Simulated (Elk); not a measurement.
NaF: a sweep of one setting

```yaml
crystal:
  lattice:
    - [0.00000, 2.28589, 2.28589]
    - [2.28589, 0.00000, 2.28589]
    - [2.28589, 2.28589, 0.00000]
  atoms:
    - { symbol: Na, position: [0.00000, 0.00000, 0.00000] }
    - { symbol: F, position: [0.50000, 0.50000, 0.50000] }
```

Atoms are numbered in the order listed.

Structure from Materials Project entry mp-682 (possibly hypothetical), not relaxed further.

Sphere radii of the base run: Na 2.07, F 1.89 bohr.

These are results of DFT, PBE, all-electron APW+lo, Dirac cores, scalar-relativistic bands (Elk 11.2.3 with local patches), not measurements.

Settings: a Γ-centred 10×10×10 k mesh, Fermi–Dirac smearing of 0.0136 eV, R·Kmax = 8 on the mean sphere radius, lmax = 10, no spin polarisation; Elk's stock basis has no local orbital for empty d or f shells, so empty levels can lie too high; no run of a second program bears this one out, and levels, gaps and moments can depend on Elk's basis and start. One setting is then changed at a time.

```json
{"nrmtscf": "2.0 (base)", "free energy less the base's (meV/atom)": "0.0", "gap on the mesh (eV)": "6.547", "Na1 1s below the valence-band top (eV)": "1023.69", "charge in the sphere of Na1 (e)": "10.025", "loops": "16", "basis size at Γ": "191"}
{"nrmtscf": "1.0", "free energy less the base's (meV/atom)": "0.4", "gap on the mesh (eV)": "6.542", "Na1 1s below the valence-band top (eV)": "1023.69", "charge in the sphere of Na1 (e)": "10.026", "loops": "16", "basis size at Γ": "191"}
{"nrmtscf": "3.0", "free energy less the base's (meV/atom)": "0.0", "gap on the mesh (eV)": "6.547", "Na1 1s below the valence-band top (eV)": "1023.69", "charge in the sphere of Na1 (e)": "10.025", "loops": "16", "basis size at Γ": "191"}
```

Run times: 3 timed runs behind this (inputs of 2 atoms) took 22 to 38 s of wall time each, on one thread (processor not recorded).
